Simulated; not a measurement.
**TaSe2: relaxation and properties**

Aim: for TaSe2, relax cell and atoms, compute bands, density of states and charges and compare with the cell as listed.

Computed with an electronic-structure code (DFT PBE+D3(BJ), scalar-relativistic, plane waves, PAW, unless a step's input says otherwise).

5 further runs of the same task are left out: 5 that didn't finish.

**The experiment to reproduce.**

“New Superconductivity in Layered 1T-TaS2-xSex Single Crystals Fabricated by Chemical Vapor Transport”, 2013, arxiv:1303.6715 reports, for a powder of TaSe2 at 300 K: lattice constant a 3.4746 ± 0.0009 Å; lattice constant c 6.2778 ± 0.0004 Å.

The runs below are set against these values where they give the same quantity.

### Step 1. The structure to begin with

Symmetry: P-3m1, No. 164, trigonal system. Conventional cell: a = 3.510 Å, b = 3.510 Å, c = 6.600 Å, α = 90.00°, β = 90.00°, γ = 120.00°. Around Ta (site symmetry -3m) lie 6 Se at 2.60 Å. Se (site symmetry 3m) is surrounded by 3 Ta at 2.60 Å.

Coordinates:

```xyz
3
Lattice="3.5098 0.0000 0.0000 -1.7549 3.0396 0.0000 0.0000 0.0000 6.5996" Properties=species:S:1:pos:R:3 pbc="T T T"
Ta    0.0000    0.0000    0.0000
Se    1.7549    1.0132    4.9721
Se    0.0000    2.0264    1.6275
```

Source of the structure: the Materials Project (structure only).

### Step 2. Quick check of gap, pressure and forces

Contents of input.yaml:

```yaml
crystal:
  lattice:
    - [3.5098476785, 0.0, 0.0]
    - [-1.7549238393, 3.039617253, 0.0]
    - [0.0, 0.0, 6.59959885]
  atoms:
    - { symbol: Ta, position: [0.0, 0.0, 0.0] }
    - { symbol: Se, position: [0.66666667, 0.33333333, 0.75339273] }
    - { symbol: Se, position: [0.33333333, 0.66666667, 0.24660727] }
basis:
  ecutwfc: 420
kpoints:
  mp_grid: { grid: [6, 6, 4] }
hamiltonian:
  xc: pbe
  dispersion: d3bj
scf:
  occupations: { method: gaussian, width: 0.1 }
output:
  forces: true
  stress: true
  eigenvalues: true
```

Launch:

```sh
$ dft run input.yaml --threads 1 --pin off --max-ram 2560MiB --backend cpu --events-out ev --progress --plain --runs-dir out
```

Output (excerpt; [...] marks lines left out):

```text
Warning: RAYON_NUM_THREADS=1 ignored (pool sized by the plan → 1); use --threads N
[...]
Pseudopotentials: kind: paw
Pseudopotential: Ta, paw, valence charge 13, recommended cutoff 420 eV (normal), Ta.paw
Pseudopotential: Se, paw, valence charge 16, recommended cutoff 420 eV (normal), Se.paw
Functional definition: PBE
[...]
Crystal: 3 atoms, lattice volume = 70.408 Å³
Basis set: ecut = 420 eV, 1349 PW (Γ), exchange–correlation on 48×48×90 points (8 copies of the dense FFT grid, shifted against one another)
Bands: 27, of which v1, the nominal top of the filled ones, is band 23 counted from 1 (22 counted from 0)
Symmetry: 12 space group operations
Space group: P-3m1 (ITA 164), of the structure as read, at distance tolerance 4.1e-5 Å
[...]
SCF iter   6: F=-20874.006448 eV  HF=-20874.006448 eV  |F-HF|=1.70e-9  |Δ(HF+E_count)|=   5.22e-8  Δρ=2.03e-6  dr2=2.89e-9  ethr=1.86e-10  ⟨swp⟩=3.2  Hψ=2482  notcnv=0
[...]
SCF converged after 6 iterations
Free energy (F): -20874.006448 eV
[...]
E sigma→0 (E₀):  -20873.998898 eV
Entropy (-TS):   -0.015101 eV (-5.034 meV/atom)
Fermi energy:    10.813803 eV
[...]
--- Forces (eV/Å), atoms counted from 1 ---
  atom   1  Ta    -0.00000000     0.00000000     0.00000000
  atom   2  Se     0.00000000    -0.00000000    -0.25993996
  atom   3  Se    -0.00000000     0.00000000     0.25993996
[...]
--- Stress (GPa, compression-positive) ---
       -1.797443      -0.000000       0.000000
        0.000000      -1.797443       0.000000
        0.000000       0.000000      -0.724435
  P = ⅓ Tr σ = -1.4398 GPa (-14.398 kbar)
--- Band table (eV; the first three rows and the last of 24) ---
[... band rows left out ...]
[...]
```

Run time: 4.8 s. Hardware: 1 thread of Arm Neoverse V1, shared host; peak memory 0.34 GiB.

From the probe: pressure -1.4 GPa, largest force 0.26 eV/Å, gap on this mesh none (metal). The gap decides the next run's mesh: 15×15×6 points.

(Part 1 of 4 ends here.)
